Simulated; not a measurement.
**Li5SbO5: what a change does to the field gradients**

Base: a structure deposited in the COD whose atoms were relaxed with r2SCAN, the cell held.

```xyz
11
Lattice="4.8620 -1.9920 0.0000 4.8620 1.9920 0.0000 -1.8895 0.0000 5.4751" Properties=species:S:1:pos:R:3 pbc="T T T"
Li    2.7500    0.0000    0.7696
Li    5.0845    0.0000    4.7056
Li   -0.9448    0.0000    2.7376
Li    1.5420    0.0000    3.5874
Li    6.2925    0.0000    1.8877
Sb    0.0000    0.0000    0.0000
O    -0.1610    0.0000    4.5237
O     7.9955    0.0000    0.9514
O     0.9265    0.0000    1.7387
O     6.9080    0.0000    3.7364
O     4.8620    0.0000    0.0000
```

Atom numbers follow the list; atoms alike are taken as one site, whose name carries the number of the first.

The numbers come from a DFT calculation (r2SCAN, plane waves and PAW, scalar-relativistic, 500 eV cutoff, Γ-centred 6×6×4 k-points, Fermi–Dirac smearing 0.02 eV).

**Question.** Variant: atom 11 (O) moved by 0.10 Å along (-0.014, -0.098, -0.015) Å. What happens to the gradients (10²¹ V/m²)?

**Answer.** 

```tsv
site	atoms	V_zz base	η base	V_zz variant	η variant
Li1	1	-0.14	0.71	-0.14	0.71
Li2	2	-0.14	0.71	-0.15	0.67
Li3	3	0.46	0.44	0.46	0.44
Li4	4	-0.13	0.65	-0.13	0.67
Li5	5	-0.13	0.65	-0.13	0.61
Sb	6	15.12	0.15	13.04	0.17
O7	7	7.49	0.13	7.53	0.13
O8	8	7.49	0.13	7.51	0.12
O9	9	7.86	0.04	7.89	0.02
O10	10	7.86	0.04	7.90	0.06
O11	11	10.93	0.10	10.70	0.11
```

The largest change of V_zz is on Sb, from 15.12 to 13.04. In per cent, |V_zz| changes by -14 on Sb, -2 to +1 on O (all sites that start above 0.5). The number of symmetry-distinct sites goes from 7 to 11.

Without spin–orbit coupling (the program notes it for Sb) the gradients can shift by some per cent, and by up to a factor of two, as the program warns. With these PAW files V_zz is typically within 2 to 3 % of all-electron values, but misses above 10 % occur on Li, Sb.
For the variant: The atoms aren't relaxed after the move (largest force 2.9 eV/Å).

Time and hardware: of two timed runs behind this (inputs of 11 atoms), the shorter needed 38 s of wall time and the longer 57 s, on one thread of Intel Xeon 6975P-C (Granite Rapids). Launch command: `dft run input.yaml --threads 1 --pin off --max-ram 3072MiB --backend cpu --events-out ev --progress --plain --runs-dir out`. The hosts were shared, and the program was a development build.
